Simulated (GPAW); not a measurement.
The system is YHg.

```
Hg Y
1.0
     3.68000    0.00000    0.00000
     0.00000    3.68000    0.00000
     0.00000    0.00000    3.68000
Hg Y
1 1
Direct
  0.00000 0.00000 0.00000
  0.50000 0.50000 0.50000
```

* Program: GPAW 26.7.0
* Task: relaxation of cell and atoms
* Functional: LDA
* Potentials or basis: the program's PAW data sets (release 1.2.1) made for this functional
* Cutoff: 600 eV
* Basis: pw
* k mesh: 7 × 7 × 7
* Occupations: fermi-dirac, width 0.05 eV
* Spin: no spin polarisation

At the start: pressure -3.2 GPa; volume 24.92 Å³/atom.

How do energy, volume and symmetry change on relaxing?

Over 4 steps the energy falls by 10.4 meV/atom and the volume is 23.87 Å³/atom (-4.2 %); space group Pm-3m (No. 221, to 0.05 Å).

Step by step:
```csv
step,energy change (eV),largest force (eV/Å),pressure (GPa),volume (Å³)
1,0.0000,0.0000,-3.18,49.84
2,-0.0091,0.0000,-2.45,49.31
3,-0.0208,0.0000,0.15,47.65
4,-0.0208,0.0000,-0.01,47.74
```

Final structure:
```xyz
2
Lattice="3.6278 0.0000 0.0000 0.0000 3.6278 0.0000 0.0000 0.0000 3.6278" Properties=species:S:1:pos:R:3 pbc="T T T"
Hg    0.0000    0.0000    0.0000
Y     1.8139    1.8139    1.8139
```

Caveat: the real-space grid changes only in steps as the cell moves.

The LDA cell relaxation behind this (2 atoms in its input) took 43 s of wall time on one thread of Arm Neoverse V2. The host was shared with other jobs.
